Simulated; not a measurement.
# EuCd2Sb2

Method: PBE+U (U_eff = 6 eV on Eu 4f), scalar-relativistic; collinear spin; PAW, 420 eV, 6×6×4 k-mesh, Gaussian smearing of 0.05 eV; PAW files: the program's generated set soft_2.

```
CELL_PARAMETERS angstrom
4.78599 0.00000 0.00000
-2.39300 4.14479 0.00000
0.00000 0.00000 7.75135
ATOMIC_POSITIONS crystal
Cd 0.66667 0.33333 0.36586
Cd 0.33333 0.66667 0.63414
Eu 0.00000 0.00000 0.00000
Sb 0.66667 0.33333 0.75442
Sb 0.33333 0.66667 0.24558
```

The chain of runs began from a structure of the Materials Project database, expanded in volume; all values here are this work's own. Such entries can be computed or ordered models and not known phases.

Magnetic state: ferromagnetic, site spin moments Eu 6.95 μB.

The run above is the reference. The same cell was run again with other input settings; several of them aren't fit for production, so the rows show the settings' effect and aren't properties of the material.

| keys changed | outcome | ΔE (meV/atom) | P (GPa) | gap on the mesh (eV) | cell moment (μB) | largest force component (eV/Å) | SCF iterations | rough core-seconds | new warnings |
| --- | --- | --- | --- | --- | --- | --- | --- | --- | --- |
| none (reference) | converged | 0.0 | 0.0 | metal | 7.00 | 0.009 | – | – | – |
| basis.ecutwfc: 420 → "33.1 Ry" | converged | -1.2 | 0.0 | metal | 7.00 | 0.009 | 14 | 70 | – |
| basis.ecutwfc: 420 → "700 eV"; scf.lower_state_search: "light" | converged | -2.6 | 0.0 | metal | 7.00 | 0.009 | 16 | 170 | – |
| scf.mixing.preconditioner: "none"; kpoints.mp_grid.grid: [6, 6, 4] → [5, 5, 3]; basis.ecutwfc: 420 → "450 eV" | converged | 3.2 | 0.1 | metal | 6.99 | 0.006 | 12 | 40 | – |
| scf.occupations.method: "gaussian" → "methfessel_paxton"; scf.occupations.width: 0.05 → 0.001; hamiltonian.hubbard: {"sites": [{"species": "Eu", "l": "f", "u_eff": 6.0}]} → {"sites": [{"species": "Eu", "l": "f", "u_eff": 2.0}], "double_counting": "amf"}; scf.lower_state_search: "light" | converged | – | -0.4 | metal | 6.96 | 0.079 | 18 | 70 | – |
| scf.lower_state_search: "standard" | converged | 0.0 | 0.0 | metal | 7.00 | 0.009 | 13 | 150 | – |
| scf.mixing.preconditioner: "ldos" | converged | 0.0 | 0.0 | metal | 7.00 | 0.009 | 11 | 70 | – |

ΔE is the energy with the smearing extrapolated to zero. It is left out where the change alters the Hamiltonian or the spin treatment. The varied runs start from atomic densities (corrected by the program's trained start where that serves), with the default search for lower states unless a row changes it, while the reference went on from a saved state, so a magnet may end in another state whatever the setting.

Q: What happens with these changes: hamiltonian.hubbard: {"sites": [{"species": "Eu", "l": "f", "u_eff": 6.0}]} → {"sites": [{"species": "Eu", "l": "f", "u_eff": 5.0}], "double_counting": "fll"}; scf.n_extra_bands: 8?

A: outcome converged, P (GPa) 0.0, gap on the mesh (eV) metal, cell moment (μB) 7.00, largest force component (eV/Å) 0.001, SCF iterations 14, rough core-seconds 80, new warnings moment headroom below auto; open shell order search.

Q: What happens with these changes: basis.ecutwfc: 420 → "14.7 Ry"; scf.mixing.algorithm: "anderson"; scf.mixing.beta: 0.1?

A: outcome converged, ΔE (meV/atom) 11404.2, P (GPa) 0.5, gap on the mesh (eV) metal, cell moment (μB) 7.00, largest force component (eV/Å) 0.439, SCF iterations 24, rough core-seconds 40, new warnings cutoff below recommended.

Around-mean-field double counting counts from each spin's mean occupation, so it hardly shifts a half-filled, fully polarised shell: those rows don't show that a U is idle.

1 further run (cut off, refused for memory, with changed atoms or starts, or in doubt) is left out.

Of the reference: For elements this heavy, spin–orbit coupling would shift levels and gaps; it isn't included here. The run wasn't fully tested for a lower electronic state. Site moments are of spin, integrated over atomic spheres. No antiparallel order was tried.

Hardware used for the timed runs behind this: 4 threads of Arm Neoverse V2. The hosts were shared, and the program was a development build.
